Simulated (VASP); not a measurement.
A run of VASP 6.6.1 is set up as follows.

INCAR

```
PREC = Accurate
ENCUT = 520
EDIFF = 1E-7
ISMEAR = 0
SIGMA = 0.05
LREAL = F
LASPH = T
NELM = 60
ALGO = Normal
ISIF = 2
LWAVE = F
LCHARG = F
GGA = PE
NBANDS = 15
```

File KPOINTS:

```
regular mesh
0
Gamma
  6 6 6
```

POSCAR

```
CsBr
1.0
    0.0000000000      3.6610350593      3.6610350593
    3.6610350593      0.0000000000      3.6610350593
    3.6610350593      3.6610350593      0.0000000000
Cs Br
1 1
Direct
    0.0000000000      0.0000000000      0.0000000000
    0.5000000000      0.5000000000      0.5000000000
```

Potentials or basis: VASP PAW PBE potentials, release 64 (Cs_sv, Br).

Launch:

```bash
$ cat potpaw_PBE.64/Cs_sv/POTCAR potpaw_PBE.64/Br/POTCAR > POTCAR
$ mpirun -np 1 vasp_std > vasp.out
```

Question: Estimate the band gap on the k mesh.

Answer: 4.33 eV, direct.

Question: What does it give for the pressure?

Answer: 0.3 GPa.

Caveat: spin-orbit coupling is left out, which moves the levels of the heavy elements.

Timing: the PBE single point behind this (2 atoms in its input) took 17 s on one MPI rank of AMD EPYC 9R45 (Zen 5). The host was shared, so the time is rough.
